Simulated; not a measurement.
## Settings compared: LaS

Input:

```yaml
crystal:
  lattice:
    - [0.0, 2.881769, 2.881769]
    - [2.881769, 0.0, 2.881769]
    - [2.881769, 2.881769, 0.0]
  atoms:
    - { symbol: La, position: [0.0, 0.0, 0.0] }
    - { symbol: S, position: [0.5, 0.5, 0.5] }
  symmetry: { tolerance: 0.0003 }
kpoints:
  mp_grid: { grid: [5, 5, 5], shift: [0, 0, 0] }
magnetization:
  spin_polarized: false
scf:
  occupations: { method: fermi_dirac }
hamiltonian:
  pseudopotentials: { kind: paw }
  xc: pbe
basis:
  ecutwfc: 420
output:
  forces: true
  stress: true
  eigenvalues: true
```

Run with:

```bash
dft run input.yaml --threads 1 --pin off --max-ram 2560MiB --backend cpu --events-out ev --progress --plain --runs-dir out
```

Origin of the cell: a database entry, scaled a little.

The smearing width isn't typed, so it takes its default of 0.1 eV.

Output of this run (shortened):

```
Pseudopotentials: kind: paw
Pseudopotential: La, paw, valence charge 11, recommended cutoff 420 eV (normal), La.paw
Pseudopotential: S, paw, valence charge 6, recommended cutoff 420 eV (normal), S.paw
Functional definition: PBE
  exchange = pbe_x(kappa = kappa, mu = beta*pi^2/3)
  correlation = pbe_c(beta = beta)
Crystal: 2 atoms, lattice volume = 47.864 Å³
Basis set: ecut = 420 eV, 941 PW (Γ), exchange–correlation on 60×60×60 points (8 copies of the dense FFT grid, shifted against one another)
Bands: 13, of which v1, the nominal top of the filled ones, is band 9 counted from 1 (8 counted from 0)
Symmetry: 48 space group operations
Space group: Fm-3m (ITA 225), of the structure as read, at distance tolerance 1.1e-3 Å
k-points: 10 of 125
[… 4 lines left out …]
Initial density: superposition of atomic densities (neutral atoms: chi_scale 0, normalization atom), corrected by the library's trained network
Functional: x = pbe(κ = 0.804, μ = 0.219515), c = pbe(β = 0.066725)
SCF iter   1: F=—  HF=-7156.484686 eV  Δρ=1.05e-3  dr2=2.82e-4
SCF iter   2: F=—  HF=-7156.483583 eV  Δρ=6.43e-4  dr2=1.06e-4
SCF iter   3: F=—  HF=-7156.483706 eV  Δρ=2.55e-4  dr2=2.04e-5
SCF iter   4: F=—  HF=-7156.483735 eV  Δρ=5.51e-5  dr2=1.45e-6
SCF iter   5: F=-7156.483736 eV  HF=-7156.483736 eV  Δρ=1.14e-5  dr2=6.74e-8
SCF iter   6: F=-7156.483736 eV  HF=-7156.483736 eV  Δρ=3.04e-6  dr2=2.22e-9
SCF 1 converged in 6 iterations: F = -7156.483736 eV  dr2 = 2.22e-9
SCF converged after 6 iterations
Free energy (F): -7156.483736 eV
Harris-Foulkes:  -7156.483736 eV  (|F-HF|=8.29e-10)
Internal energy: -7156.448533 eV  (E = F + TS)
E sigma→0 (E₀):  -7156.466134 eV
Entropy (-TS):   -0.035202 eV (-17.601 meV/atom)
Fermi energy:    12.280447 eV
--- Per-component energies (eV) ---
  E_band       = -9.796658
  E_kinetic    = 303.435066
  E_local      = -368.381002  (includes V_loc(G=0)·N_el)
  E_nonlocal   = 124.811849
  E_hartree    = 118.995408
  E_xc         = -238.769613
  E_vxc        = -238.178274  (∫ρ·V_xc dr)
  E_paw        = -6017.644411  (= ΣΔE_a)
  E_vpaw       = -69.475314  (= ΣTr[D̂ρ^β])
  E_aug_tail   = 0.000001  (compensation charges beyond the density's cutoff)
  E_ewald      = -1078.895832
  E_smearing   = -0.035202  (= −TS)
  Σ components = -7156.483736   (vs F -7156.483736, Δ=0.00e0)
--- Forces (eV/Å), atoms counted from 1 ---
  atom   1  La    -0.000000     0.000000    -0.000000
  atom   2  S      0.000000    -0.000000     0.000000
  max |Σ_I F_I| component: 0.0 eV/Å
--- Stress (GPa, compression-positive) ---
        5.667083      -0.000000       0.000000
        0.000000       5.667083      -0.000000
        0.000000       0.000000       5.667083
  P = ⅓ Tr σ = 5.6671 GPa (56.671 kbar)
```

The same input was run again with these changes:

1. `magnetization` { spin_polarized: false } → { spin_polarized: true } (starts: ferro); typed moments: La1 2, S2 2
2. `crystal.symmetry` { tolerance: 0.0003 } → { detect: false }; `kpoints.mp_grid.grid` [5, 5, 5] → [3, 3, 3]; `hamiltonian.hubbard` default → { sites: [{ species: La, l: f, u_eff: 1.0 }], double_counting: amf }
3. `magnetization` { spin_polarized: false } → { spin_polarized: true } (starts: ferro); `hamiltonian.xc` pbe → pbesol; typed moments: La1 1, S2 3
4. `scf.occupations.method` fermi_dirac → methfessel_paxton; `scf.occupations.width` default → 0.05; `hamiltonian.xc` pbe → r2scan

| run | end | SCF iterations | P (GPa) | max force component (eV/Å) | moment (μB) | ΔE(σ→0) (meV/atom) |
| --- | --- | --- | --- | --- | --- | --- |
| base | converged | 6 | 5.67 | 0.000 | – | 0 |
| 1 | converged | 10 | 5.67 | 0.000 | 0.00 | 0.00 |
| 2 | converged | 7 | 6.64 | 0.000 | – | – |
| 3 | converged | 10 | 2.07 | 0.000 | 0.00 | – |
| 4 | converged | 7 | 6.26 | 0.000 | – | – |

Energies are compared only where functional, datasets, charge and starting cell are the same.

Not properties of the system: run 2 (too coarse or loose: `kpoints.mp_grid.grid` = [3, 3, 3]).

Caveats of the base run: no moments, though an odd count or open d shells may carry them; no spin-orbit coupling, though heavy elements are present; the k mesh is coarse if the cell is a metal.

Run 1: a starting moment was lost; typed moments were cut to what the open shells hold.
Run 3: a starting moment was lost; typed moments were cut to what the open shells hold.
Run 4: the cutoff lies below the datasets' advice.

Time of the base run: 0.93 s of wall time on 1 CPU thread(s) of a shared host, from the program's own first density.
